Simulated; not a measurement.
## ThN, relaxed from a CuPt-type start to space group Fm-3m (read at 0.02 Å)

**What was measured.** A cell as deposited of cubic ThN (space group Fm-3m), temperature not stated, from the Crystallography Open Database (1980), has a = 5.150 Å and 17.07 Å³/atom.

Computed with an electronic-structure code (plane waves, PAW, 420 eV cutoff): PBE, scalar-relativistic, no spin polarisation, Γ-centred 12×12×12 mesh, 0.05 eV Gaussian smearing. The datasets are the program's generated set soft_2.

```
CELL_PARAMETERS angstrom
1.82867 1.05579 2.98632
-1.82867 1.05579 2.98632
0.00000 -2.11157 2.98632
ATOMIC_POSITIONS crystal
Th 0.50000 0.50000 0.50000
N 0.00000 0.00000 0.00000
```

The start was a prototype's sites filled with these elements; the Crystallography Open Database holds the compound in this structure.

The cell above was scaled in volume, and shape and atoms were relaxed at each volume within its symmetry. Energies are counted from the cell above.

The cell is relaxed to zero pressure at this level.

```json
{"V (Å³/atom)": "16.346", "ΔE (meV/atom)": "32.63", "P from the stress (GPa)": "11.46"}
{"V (Å³/atom)": "16.605", "ΔE (meV/atom)": "16.88", "P from the stress (GPa)": "8.03"}
{"V (Å³/atom)": "16.951", "ΔE (meV/atom)": "4.15", "P from the stress (GPa)": "3.85"}
{"V (Å³/atom)": "17.297", "ΔE (meV/atom)": "0.00", "P from the stress (GPa)": "0.08"}
{"V (Å³/atom)": "17.643", "ΔE (meV/atom)": "3.55", "P from the stress (GPa)": "-3.32"}
{"V (Å³/atom)": "17.989", "ΔE (meV/atom)": "14.09", "P from the stress (GPa)": "-6.37"}
{"V (Å³/atom)": "18.508", "ΔE (meV/atom)": "41.41", "P from the stress (GPa)": "-10.39"}
{"V (Å³/atom)": "19.027", "ΔE (meV/atom)": "80.76", "P from the stress (GPa)": "-13.82"}
```

**Question.** Do the energies and the pressures agree? Compare −ΔE/ΔV between neighbouring points (1 meV/Å³ = 0.1602 GPa) with the mean of their pressures.

**Answer.** 
```tsv
interval (Å³/atom)	−ΔE/ΔV (GPa)	mean P (GPa)
16.35 to 16.61	9.7	9.7
16.61 to 16.95	5.9	5.9
16.95 to 17.30	1.9	2.0
17.30 to 17.64	-1.6	-1.6
17.64 to 17.99	-4.9	-4.8
17.99 to 18.51	-8.4	-8.4
18.51 to 19.03	-12.1	-12.1
```
They differ by 0.05 GPa at most.

**Question.** What do the two routes give for V0, B0 and B0′?

**Answer.** A third-order Birch–Murnaghan fit of the energies: V0 = 17.30 Å³/atom, B0 = 178 GPa, B0′ = 4.3. A polynomial of P in ln V, with B = −dP/d ln V at P = 0: V0 = 17.30 Å³/atom, B0 = 178 GPa, B0′ = 4.2.

B0·V0 = 178.3 GPa × 17.30 Å³ = 19.26 eV/atom sets the scale: near the minimum ΔE ≈ ½ B0 V0 x², with x = V/V0 − 1, and a pressure of 1.8 GPa squeezes the volume by about 1 %. At the ends of the curve: x = −5.5 % predicts 29.5 meV/atom and the run gives 32.6; x = +10.0 % predicts 95.5 meV/atom and the run gives 80.8. The lopsidedness is anharmonic: atoms resist being pushed together more than being pulled apart.

**Against experiment.** PBE gives 5.172 Å and 17.30 Å³/atom, +1.3 % in volume (+0.4 % in length) from the database's cell. PBE usually overestimates volumes by a few per cent.

Spin–orbit coupling, which matters for such heavy elements, is left out. The cell is a metal with an odd number of electrons, and spin polarisation wasn't tried.

The energy and stress routes give the same equilibrium volume and a bulk modulus of 178 GPa, so the compression curve is numerically sound, though this agreement doesn't test the functional itself. ThN is stiff against uniform compression, as expected of a refractory rocksalt actinide nitride. In a formal ionic count, thorium gives three electrons to fill the nitrogen 2p shell and keeps one in metallic states of mainly 6d character, with some 5f admixture. The stiffness probably comes from the strong, polar Th–N bonds, in which N 2p mixes with Th 6d and 5f, rather than from that single remaining electron. On compression, Pauli repulsion between the filled nitrogen shell and the thorium semicore rises steeply, which explains the stiffening. The closeness to the measured cell suggests that strong 5f localisation isn't needed to describe the volume, in line with thorium's place at the start of the actinides, where the 5f shell is nearly empty. A curve of energy against volume doesn't establish resistance to shear or dynamical stability.

Wall time of the runs with 2 atoms in the input, where recorded: PBE fixed-volume relaxation (7 runs), 3.8 to 5.4 s each; PBE single point, 10 s. They ran on 2 threads (processor not recorded). This isn't a like-for-like benchmark. The program was a development build.
